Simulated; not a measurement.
GdTe (Fm-3m): ferro- and antiferromagnetic starts

```xyz
4
Lattice="0.0000 -3.1129 3.1129 0.0000 3.1129 3.1129 -6.2259 0.0000 0.0000" Properties=species:S:1:pos:R:3 pbc="T T T"
Gd    0.0000    0.0000    0.0000
Gd   -3.1129    0.0000    3.1129
Te   -3.1129    0.0000    0.0000
Te    0.0000    0.0000    3.1129
```

Geometry: a structure from the Materials Project, repeated to hold the magnetic orders; nothing is relaxed.

The runs share PBE, 8×8×6 k mesh, Fermi–Dirac smearing of 0.03 eV. PAW means the program on its default frozen-core files; LAPW is all-electron LAPW. Site moments are integrated in spheres about the atoms, whose radii differ between the methods. Start moments of the first PAW run (μB): Gd1 7, Gd2 7.

Energies count from the run that starts all moments parallel. Patterns list the atoms that start with 0.5 μB or more.

```tsv
start	ΔF PAW (meV/atom)	ΔF LAPW (meV/atom)	largest moment, PAW (μB)	M, PAW (μB/cell)	order at the end, PAW	P, PAW (GPa)
Gd1↑, Gd2↑	0.0	0.0	?	13.56	kept	0.9
Gd1↑, Gd2↓	-4.3	-4.2	?	0.00	kept	0.9
```

Problem. What belongs in the row "Gd1↑, Gd2↓", column "largest moment, PAW (μB)"?

Solution. 6.82.

Problem. Give the missing entry: row "Gd1↑, Gd2↑", column "largest moment, PAW (μB)".

Solution. 6.78.

Problem. Map the PAW energies of the orders that kept their pattern on E = −Σ J s_i s_j over ordered pairs, with couplings only between Gd atoms 4.40 Å apart. What J follows?

Solution. Per Gd atom, ΔE = Σ J·(n_parallel state − n_order), where n is the mean of Σ s_i s_j over a shell: Gd1↑, Gd2↓ has ΔE = -8.6 meV and Δn = 16.0. This gives J(4.40 Å) = -0.53 meV, which fits exactly since there are as many orders as couplings. All other shells are lumped into these numbers, so they are effective couplings.

The lowest of these ends as follows. Site moments (μB): Gd1 6.82, Gd2 -6.82, Te3 0.01, Te4 -0.01. Cell moment 0.00 μB. Orders of other supercells weren't tried and can lie lower.

Without U a semilocal functional puts the f levels too near the Fermi level, which can change moments and the order of magnetic states; site and cell moments are spin moments. Spin–orbit coupling is left out although heavy atoms are present. With open f shells a run can end in a state that isn't the lowest. None of this fixes the real material's magnetic order: only patterns that fit the cell were computed, at zero temperature, with a functional that can overstate moments. Left out because it may lie on a higher state: PAW, no spin polarisation.

Time and hardware: 4 timed runs behind this (inputs of 4 atoms) took 44 s to 3 min of wall time each, on 2 threads of Arm Neoverse V1. Launch command: `dft run input.yaml --threads 2 --pin off --max-ram 6144MiB --backend cpu --events-out ev --progress --plain --runs-dir out`. The hosts were shared with other jobs. The program was a development build.
